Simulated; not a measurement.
# TiCl2: reference runs

Reference runs on TiCl2: the cell as given.

Program: an electronic-structure code. These are calculated values, not measurements. Logs are shortened: lines on timing, memory, paths and dates and some standing lists are left out, and cuts for length are marked.

### Step 1. The cell of the first run

The cell holds a slab with vacuum, 6 atoms: a = 3.561 Å, b = 3.561 Å, c = 23.812 Å, α = 90.00°, β = 90.00°, γ = 120.00°.

### Step 2. Single point, PBE (the (0 0 1) slab of TiCl2, cut from the database cell, not relaxed)

input.yaml reads:

```yaml
crystal:
  lattice:
    - [3.5610015316, 0.0, 0.0]
    - [-1.7805007658, 3.0839177893, 0.0]
    - [0.0, 0.0, 23.8125]
  atoms:
    - { symbol: Cl, position: [0.6666666667, 0.3333333334, 0.3149606299] }
    - { symbol: Ti, position: [0.0, 0.0, 0.3766404199] }
    - { symbol: Cl, position: [0.3333333333, 0.6666666666, 0.43832021] }
    - { symbol: Cl, position: [0.6666666667, 0.3333333334, 0.56167979] }
    - { symbol: Ti, position: [0.0, 0.0, 0.6233595801] }
    - { symbol: Cl, position: [0.3333333333, 0.6666666666, 0.6850393701] }
hamiltonian:
  xc: pbe
  pseudopotentials: { kind: paw }
kpoints:
  mp_grid: { grid: [9, 9, 1] }
scf:
  occupations: { method: fermi_dirac, width: 0.05 }
output:
  forces: true
  eigenvalues: true
efield:
  axis: 3
  dipole_correction: true
  ramp_width: 0.04
```

Potentials or basis: built-in PAW.

Launch:

```sh
$ dft run input.yaml --threads 4 --pin off --max-ram 11264MiB --backend cpu --events-out ev --progress --plain --runs-dir out
```

The log of the run:

```text
Warning: RAYON_NUM_THREADS=4 ignored (pool sized by the plan → 4); use --threads N
Engine: dft, aarch64-unknown-linux-gnu
Pseudopotentials: kind: paw
Pseudopotential: Cl, paw, valence charge 7, recommended cutoff 420 eV (normal), Cl.paw
Pseudopotential: Ti, paw, valence charge 12, recommended cutoff 420 eV (normal), Ti.paw
Functional definition: PBE
  parameter kappa = 0.804
  parameter beta = 0.06672455060314922
  exchange = pbe_x(kappa = kappa, mu = beta*pi^2/3)
  correlation = pbe_c(beta = beta)
Crystal: 6 atoms, lattice volume = 261.505 Å³
Basis set: ecut = 420 eV, 5077 PW (Γ), exchange–correlation on 48×48×320 points (8 copies of the dense FFT grid, shifted against one another)
Bands: 32, of which v1, the nominal top of the filled ones, is band 26 counted from 1 (25 counted from 0)
Symmetry: 6 space group operations
k-points: 12 of 81 (time reversal used)
Non-local potential: Cl, projectors of the file, l = 0: 2, l = 1: 2, l = 2: 2
Non-local potential: Ti, projectors of the file, l = 0: 3, l = 1: 2, l = 2: 3, l = 3: 1
PAW form: soft (Blöchl's): semilocal exchange-correlation on the pseudo side does not see the compensation charge
PAW one-centre angular grid: Cl, 110 points (default); XC on 64 Gauss nodes
PAW one-centre angular grid: Ti, 590 points (default); XC on 64 Gauss nodes
Initial density: superposition of atomic densities (neutral atoms: chi_scale 0, normalization atom), corrected by the library's trained network
Initial wavefunctions: pseudopotential atomic-orbital guess
Functional: x = pbe(κ = 0.804, μ = 0.2195149727645171), c = pbe(β = 0.06672455060314922)
SCF iter   1: F=—  HF=-9325.460611 eV  |F-HF|=—  |Δ(HF+E_count)|=         —  Δρ=2.83e-3  dr2=3.09e-2  ethr=1.77e-3  p=-0.000 e·Å  D=-3.72e-14 V/Å  ΔV_dip=0.00 eV  dr2_dipole=9.12e-8  V_vac-E_F(+/−)=4.49/4.49 eV  ⟨swp⟩=6.5  Hψ=1751  notcnv=0
efield: sawtooth ramp at fractional position 0.9800 (placed from the atoms, in the widest stretch of the axis that holds none; the zero of the levels goes with the place), width 0.0400; the density the first Hamiltonian is built on has a dipole p = -0.000 e·Å; the dipole correction subtracts the counter field D = -3.72e-14 V/Å, which shifts the + side's vacuum level by +0.00 eV against the − side's; the planar-averaged density in the ramp window peaks in size at 3.7e-5 e/Å³
preconditioner: auto → LDOS  [metal: Δε(μ)=0.025 eV  Ē_g=8.500 eV  σ=0.050 eV  W_gap=0.13  n_scr=32 (ndim 8)  ℏωp=13.8 eV  f_vac=0.506  D(μ)=8.15/eV (n_scr^D=70)  β→1.0]
SCF iter   2: F=—  HF=-9325.462845 eV  |F-HF|=—  |Δ(HF+E_count)|=   2.23e-3  Δρ=1.89e-3  dr2=7.26e-3  ethr=5.93e-5  p=-0.000 e·Å  D=-2.56e-5 V/Å  ΔV_dip=0.00 eV  dr2_dipole=1.73e-8  V_vac-E_F(+/−)=3.95/3.95 eV  ⟨swp⟩=2.0  Hψ=718  notcnv=0
SCF iter   3: F=—  HF=-9325.461320 eV  |F-HF|=—  |Δ(HF+E_count)|=   1.52e-3  Δρ=8.02e-4  dr2=2.09e-3  ethr=1.40e-5  p=-0.000 e·Å  D=-1.35e-6 V/Å  ΔV_dip=0.00 eV  dr2_dipole=7.87e-9  V_vac-E_F(+/−)=4.00/4.00 eV  ⟨swp⟩=2.0  Hψ=585  notcnv=0
SCF iter   4: F=—  HF=-9325.460985 eV  |F-HF|=—  |Δ(HF+E_count)|=   3.35e-4  Δρ=3.14e-4  dr2=3.90e-4  ethr=4.02e-6  p=-0.000 e·Å  D=-2.19e-6 V/Å  ΔV_dip=0.00 eV  dr2_dipole=8.36e-10  V_vac-E_F(+/−)=3.97/3.97 eV  ⟨swp⟩=2.3  Hψ=528  notcnv=0
SCF iter   5: F=—  HF=-9325.460937 eV  |F-HF|=—  |Δ(HF+E_count)|=   4.80e-5  Δρ=9.14e-5  dr2=4.27e-5  ethr=7.49e-7  p=-0.000 e·Å  D=-8.11e-7 V/Å  ΔV_dip=0.00 eV  dr2_dipole=1.16e-10  V_vac-E_F(+/−)=3.95/3.95 eV  ⟨swp⟩=2.3  Hψ=563  notcnv=0
SCF iter   6: F=—  HF=-9325.460988 eV  |F-HF|=—  |Δ(HF+E_count)|=   5.11e-5  Δρ=2.64e-5  dr2=2.27e-6  ethr=8.21e-8  p=-0.000 e·Å  D=-1.70e-7 V/Å  ΔV_dip=0.00 eV  dr2_dipole=1.01e-11  V_vac-E_F(+/−)=3.94/3.94 eV  ⟨swp⟩=2.0  Hψ=576  notcnv=0
SCF iter   7: F=—  HF=-9325.460988 eV  |F-HF|=—  |Δ(HF+E_count)|=   4.36e-7  Δρ=8.10e-6  dr2=2.74e-7  ethr=4.37e-9  p=0.000 e·Å  D=1.66e-7 V/Å  ΔV_dip=-0.00 eV  dr2_dipole=1.24e-11  V_vac-E_F(+/−)=3.94/3.94 eV  ⟨swp⟩=2.8  Hψ=828  notcnv=0
SCF iter   8: F=-9325.460988 eV  HF=-9325.460988 eV  |F-HF|=1.04e-8  |Δ(HF+E_count)|=   1.68e-7  Δρ=2.39e-6  dr2=3.13e-8  ethr=1.92e-10  p=0.000 e·Å  D=9.41e-8 V/Å  ΔV_dip=-0.00 eV  dr2_dipole=1.24e-12  V_vac-E_F(+/−)=3.94/3.94 eV  ⟨swp⟩=6.3  Hψ=1613  notcnv=0
SCF 1 converged in 8 iterations: F = -9325.460988 eV  dr2 = 3.13e-8
SCF converged after 8 iterations
Free energy (F): -9325.460988 eV
Harris-Foulkes:  -9325.460988 eV  (|F-HF|=1.04e-8)
Internal energy: -9325.397268 eV  (E = F + TS)
E sigma→0 (E₀):  -9325.429128 eV
Entropy (-TS):   -0.063720 eV (-10.620 meV/atom)
Fermi energy:    1.953035 eV
Dipole field:    D = 0.000001 V/Å  (p = 0.000002 e·Å, saw-weighted, corrected)
Work function:   Φ+ = 3.9408 eV   Φ− = 3.9408 eV
Levels:          The Fermi level and band energies are counted from a zero that moves with the ramp; work functions are not
--- Per-component energies (eV) ---
  E_band       = -816.930628
  E_kinetic    = 1186.615996
  E_local      = -29298.977995  (includes V_loc(G=0)·N_el)
  E_nonlocal   = 134.873618
  E_hartree    = 14110.575597
  E_xc         = -621.424062
  E_vxc        = -729.485856  (∫ρ·V_xc dr)
  E_paw        = -4733.880035  (= ΣΔE_a)
  E_vpaw       = -331.113480  (= ΣTr[D̂ρ^β])
  E_aug_tail   = 0.000589  (compensation charges beyond the density's cutoff)
  E_efield     = 0.000000  (sawtooth field / dipole correction)
  E_vefield    = 0.000000  (∫n·V_field dr)
  E_ewald      = 9896.819024
  E_smearing   = -0.063720  (= −TS)
  E_closure    = 0.000000  (closes the sum)
  Σ components = -9325.460988   (vs F -9325.460988, Δ=0.00e0)
--- Forces (eV/Å), atoms counted from 1 ---
  atom   1  Cl     0.00000000     0.00000000     0.11199598
  atom   2  Ti    -0.00000000    -0.00000000    -0.00307836
  atom   3  Cl    -0.00000000    -0.00000000    -0.26895263
  atom   4  Cl     0.00000000     0.00000000     0.26895223
  atom   5  Ti     0.00000000     0.00000000     0.00307819
  atom   6  Cl    -0.00000000    -0.00000000    -0.11199506
  max |Σ_I F_I| component: 3.53e-7 eV/Å
--- Band table (eV; the first three rows and the last of 12) ---
  k-point 0: bands = ["-55.9258", "-55.9258", "-32.2060", "-32.2059", "-32.1924", "-32.1924", "-32.1924", "-32.1924", "-15.9272", "-15.8190", "-15.3656", "-15.2440", "-5.2934", "-4.8224", "-3.3900", "-3.3900", "-3.3557", "-3.3557", "-3.2704", "-2.5881", "-2.3195", "-2.3195", "-2.2653", "-2.2653", "1.8376", "1.8376", "1.8470", "1.8470", "2.0291", "2.0783", "3.3139", "3.3139"]
  k-point 1: bands = ["-55.9250", "-55.9250", "-32.2039", "-32.2038", "-32.2026", "-32.2026", "-32.1947", "-32.1947", "-15.8537", "-15.7491", "-15.3424", "-15.2279", "-5.1822", "-4.7459", "-3.8257", "-3.6373", "-3.3946", "-3.3511", "-2.9614", "-2.7831", "-2.6884", "-2.4862", "-2.4487", "-2.3823", "1.7750", "1.7849", "1.9817", "1.9892", "2.1159", "2.1824", "3.2189", "3.2326"]
  k-point 2: bands = ["-55.9230", "-55.9230", "-32.2288", "-32.2288", "-32.2005", "-32.2005", "-32.1979", "-32.1979", "-15.6599", "-15.5666", "-15.2819", "-15.1877", "-4.9075", "-4.6210", "-4.3048", "-4.0838", "-3.6463", "-3.4808", "-3.4124", "-3.3492", "-2.8588", "-2.7278", "-2.6441", "-2.6074", "1.5541", "1.5611", "2.2972", "2.3034", "2.3628", "2.4338", "3.1778", "3.3265"]
  k-point 11: bands = ["-55.9181", "-55.9181", "-32.2527", "-32.2527", "-32.2526", "-32.2526", "-32.1843", "-32.1843", "-15.1229", "-15.1229", "-15.1047", "-15.1047", "-4.6997", "-4.6600", "-4.6600", "-4.5438", "-4.4938", "-4.4938", "-3.8326", "-3.6409", "-3.5655", "-3.5655", "-3.3784", "-3.3784", "2.3591", "2.3846", "2.3850", "2.3850", "2.4378", "2.4378", "3.6220", "3.6220"]
```

It took 3 s on 4 threads of Arm Neoverse V1, shared host; peak memory 0.53 GiB.

What came out:

| Item | Value |
| --- | --- |
| Free energy | -9325.4610 eV |
| Largest force | 0.269 eV/Å |
| Band gap on the k mesh | none (metal or under the smearing width) |
| Work function of the upper face | 3.94 eV |
| Work function of the lower face | 3.94 eV |
| Dipole across the slab | 0.000 e·Å |

Forces in eV/Å, atoms in the order of the input:
```
Cl   0.000  0.000  0.112
Ti   0.000  0.000 -0.003
Cl   0.000  0.000 -0.269
Cl   0.000  0.000  0.269
Ti   0.000  0.000  0.003
Cl   0.000  0.000 -0.112
```

Caveat: the cell's inner coordinates are idealised or old, which leaves forces on the atoms; semilocal functionals often make such compounds metallic where correlation or magnetic order opens a gap, which also shifts bond lengths.
